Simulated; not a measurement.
## PbO: 15 steps of 3.0 fs from 500 K

Theory: DFT, r2SCAN, all-electron LAPW, scalar-relativistic.

Command: `dft run input.yaml --threads 2 --pin off --max-ram 6144MiB --backend cpu --events-out ev --progress --plain --runs-dir out` The run took 27 min on 2 threads of Arm Neoverse V2, on a shared host, peak memory 0.94 GiB.

```yaml
crystal:
  lattice:
    - [3.99, 0.0, 0.0]
    - [0.0, 3.99, 0.0]
    - [0.0, 0.0, 5.01]
  atoms:
    - { symbol: Pb, position: [0.0, 0.5, 0.24] }
    - { symbol: Pb, position: [0.5, 0.0, 0.76] }
    - { symbol: O, position: [0.0, 0.0, 0.0] }
    - { symbol: O, position: [0.5, 0.5, 0.0] }
kpoints:
  mp_grid: { grid: [5, 5, 4] }
scf:
  occupations: { method: fermi_dirac, width: 0.08 }
hamiltonian:
  xc: r2scan
  pseudopotentials: { kind: all_electron, lapw: { basis_error: 0.001 } }
output:
  forces: true
  stress: true
md:
  timestep: 3.0
  n_steps: 15
  ensemble: nve
  temperature: 500
  initial_velocities: maxwell_boltzmann
  seed: 873415
```

No spin–orbit coupling, which matters for the heavy atoms here.

The cell comes from COD entry 1010977, which wasn't checked; take it as a given geometry. It differs from other determinations.

Each frame lists Cartesian positions (Å) and forces (eV/Å). Free energies count from the first step, -1140367.4484 eV.

Step 0 (t = 0.0 fs): E = 0.0 meV, T = 500 K, conserved energy 0.0 meV

```
Pb    0.0000    1.9950    1.2024     0.000   0.000  -0.400
Pb    1.9950    0.0000    3.8076     0.000   0.000   0.400
O     0.0000    0.0000    0.0000     0.000   0.000   0.000
O     1.9950    1.9950    0.0000     0.000   0.000   0.000
```

Step 1 (t = 3.0 fs): E = +3.4 meV, T = 491 K, conserved energy 0.0 meV

```
Pb   -0.0051    1.9965    1.2030    -0.008  -0.013  -0.492
Pb    2.0024   -0.0004    3.8087    -0.091  -0.042   0.291
O    -0.0173    0.0028   -0.0073     0.091  -0.076   0.078
O     1.9833    1.9772   -0.0141     0.008   0.131   0.122
```

Step 2 (t = 6.0 fs): E = +13.6 meV, T = 465 K, conserved energy +0.1 meV

```
Pb   -0.0102    1.9980    1.2033    -0.012  -0.028  -0.573
Pb    2.0097   -0.0007    3.8099    -0.187  -0.091   0.168
O    -0.0341    0.0051   -0.0141     0.186  -0.146   0.162
O     1.9716    1.9601   -0.0276     0.014   0.265   0.243
```

Step 3 (t = 9.0 fs):

```
Pb   -0.0154    1.9995    1.2035
Pb    2.0169   -0.0011    3.8112
O    -0.0500    0.0067   -0.0200
O     1.9599    1.9445   -0.0397
```

Step 4 (t = 12.0 fs): E = +48.4 meV, T = 377 K, conserved energy +0.4 meV

```
Pb   -0.0205    2.0010    1.2033    -0.014  -0.061  -0.690
Pb    2.0241   -0.0016    3.8125    -0.388  -0.196  -0.088
O    -0.0642    0.0071   -0.0246     0.377  -0.253   0.326
O     1.9484    1.9310   -0.0499     0.026   0.509   0.453
```

Step 5 (t = 15.0 fs): E = +67.2 meV, T = 329 K, conserved energy +0.6 meV

```
Pb   -0.0256    2.0024    1.2029    -0.011  -0.078  -0.718
Pb    2.0310   -0.0022    3.8137    -0.486  -0.240  -0.201
O    -0.0765    0.0062   -0.0275     0.460  -0.282   0.394
O     1.9370    1.9202   -0.0576     0.038   0.600   0.526
```

Step 6 (t = 18.0 fs): E = +82.7 meV, T = 289 K, conserved energy +0.8 meV

```
Pb   -0.0308    2.0039    1.2021    -0.007  -0.096  -0.722
Pb    2.0378   -0.0028    3.8149    -0.575  -0.272  -0.290
O    -0.0862    0.0037   -0.0282     0.525  -0.290   0.442
O     1.9259    1.9127   -0.0625     0.058   0.657   0.570
```

Step 7 (t = 21.0 fs): E = +92.5 meV, T = 264 K, conserved energy +0.8 meV

```
Pb   -0.0359    2.0052    1.2011    -0.002  -0.114  -0.700
Pb    2.0443   -0.0036    3.8159    -0.651  -0.285  -0.344
O    -0.0931   -0.0003   -0.0265     0.564  -0.276   0.464
O     1.9150    1.9088   -0.0643     0.088   0.675   0.580
```

Step 8 (t = 24.0 fs): E = +95.4 meV, T = 256 K, conserved energy +0.8 meV

```
Pb   -0.0411    2.0066    1.1998     0.004  -0.133  -0.652
Pb    2.0505   -0.0045    3.8168    -0.709  -0.279  -0.358
O    -0.0969   -0.0059   -0.0223     0.574  -0.239   0.454
O     1.9046    1.9086   -0.0630     0.131   0.651   0.556
```

Step 9 (t = 27.0 fs): E = +92.3 meV, T = 264 K, conserved energy +0.6 meV

```
Pb   -0.0462    2.0079    1.1982     0.011  -0.155  -0.577
Pb    2.0565   -0.0055    3.8176    -0.746  -0.255  -0.332
O    -0.0976   -0.0127   -0.0156     0.551  -0.180   0.410
O     1.8949    1.9119   -0.0586     0.184   0.590   0.498
```

Step 10 (t = 30.0 fs): E = +85.3 meV, T = 282 K, conserved energy +0.4 meV

```
Pb   -0.0514    2.0091    1.1963     0.018  -0.179  -0.477
Pb    2.0621   -0.0066    3.8182    -0.763  -0.217  -0.268
O    -0.0954   -0.0205   -0.0067     0.499  -0.100   0.332
O     1.8863    1.9183   -0.0515     0.247   0.497   0.412
```

Step 11 (t = 33.0 fs): E = +77.6 meV, T = 301 K, conserved energy +0.2 meV

```
Pb   -0.0565    2.0102    1.1943     0.025  -0.208  -0.355
Pb    2.0674   -0.0078    3.8187    -0.762  -0.171  -0.175
O    -0.0904   -0.0289    0.0040     0.422  -0.003   0.225
O     1.8789    1.9275   -0.0422     0.315   0.382   0.305
```

Step 12 (t = 36.0 fs): E = +72.5 meV, T = 314 K, conserved energy +0.1 meV

```
Pb   -0.0616    2.0113    1.1921     0.034  -0.241  -0.217
Pb    2.0724   -0.0090    3.8191    -0.748  -0.122  -0.064
O    -0.0831   -0.0372    0.0159     0.331   0.107   0.095
O     1.8733    1.9388   -0.0312     0.383   0.255   0.186
```

Step 13 (t = 39.0 fs): E = +72.0 meV, T = 315 K, conserved energy +0.1 meV

```
Pb   -0.0667    2.0122    1.1898     0.047  -0.276  -0.069
Pb    2.0771   -0.0104    3.8195    -0.726  -0.075   0.054
O    -0.0740   -0.0450    0.0284     0.234   0.224  -0.048
O     1.8698    1.9514   -0.0192     0.446   0.127   0.063
```

Step 14 (t = 42.0 fs): E = +76.5 meV, T = 303 K, conserved energy +0.2 meV

```
Pb   -0.0718    2.0130    1.1875     0.064  -0.312   0.080
Pb    2.0815   -0.0117    3.8200    -0.700  -0.033   0.168
O    -0.0637   -0.0516    0.0405     0.140   0.339  -0.192
O     1.8686    1.9647   -0.0069     0.496   0.006  -0.055
```

Step 15 (t = 45.0 fs): E = +85.0 meV, T = 282 K, conserved energy +0.3 meV

```
Pb   -0.0769    2.0137    1.1852     0.090  -0.344   0.221
Pb    2.0856   -0.0131    3.8204    -0.674   0.005   0.268
O    -0.0526   -0.0563    0.0517     0.056   0.443  -0.326
O     1.8702    1.9781    0.0051     0.528  -0.103  -0.163
```

Give the energy and forces of step 3.

E = +29.5 meV, T = 425 K, conserved energy +0.2 meV
```
Pb   -0.0154    1.9995    1.2035    -0.015  -0.044  -0.641
Pb    2.0169   -0.0011    3.8112    -0.287  -0.144   0.038
O    -0.0500    0.0067   -0.0200     0.283  -0.207   0.247
O     1.9599    1.9445   -0.0397     0.019   0.394   0.356
```

What is the mean temperature over the last 8 frames?

290 K; so short a run of so small a cell isn't equilibrated.
